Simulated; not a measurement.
**Structures of InGaP$_{2}$: which is lowest?**

Plane-wave DFT with scalar-relativistic PAW potentials, cutoff 420 eV, Γ-centred meshes chosen by cell and gap, Gaussian smearing with energies taken to zero width. Every cell was relaxed (cell and atoms) in a run of its own, within the symmetry of its start. Functional: PBEsol.

Relaxed structures (starts from databases or built by putting these elements on another compound's sites):
A. P-4m2, 4 atoms in the computed cell, a = 3.989 Å, c = 5.691 Å; sites (symmetry × multiplicity) In -4m2 × 1, Ga -4m2 × 1, P 2mm. × 2; start: built
B. R3m, 4 atoms in the computed cell, a = 3.999 Å, c = 19.686 Å; sites (symmetry × multiplicity) In 3m × 3, Ga 3m × 3, P 3m × 3 + 3m × 3; start: database

Question: Rank them by energy. Could pressure change the order?

Answer:
| structure | group | E − E(lowest) (meV/atom) | V (Å³/atom) | gap on mesh (eV) |
| --- | --- | --- | --- | --- |
| A | P-4m2 | 0.0 | 22.64 | 0.90 |
| B | R3m | 11.7 | 22.72 | 0.66 |

A is lowest, 12 meV/atom under B. The lowest is also the densest of these, so pressure wouldn't bring one of the others in at first order. Other structures may lie lower than all of these, and vibrations aren't counted.

Cost: of two timed runs behind this (PBEsol cell relaxation; inputs of 4 atoms), the shorter needed 70 s of wall time and the longer 2.8 min, on one thread of Arm Neoverse V1 or Arm Neoverse V2. The hosts were shared with other jobs. The program was a development build.
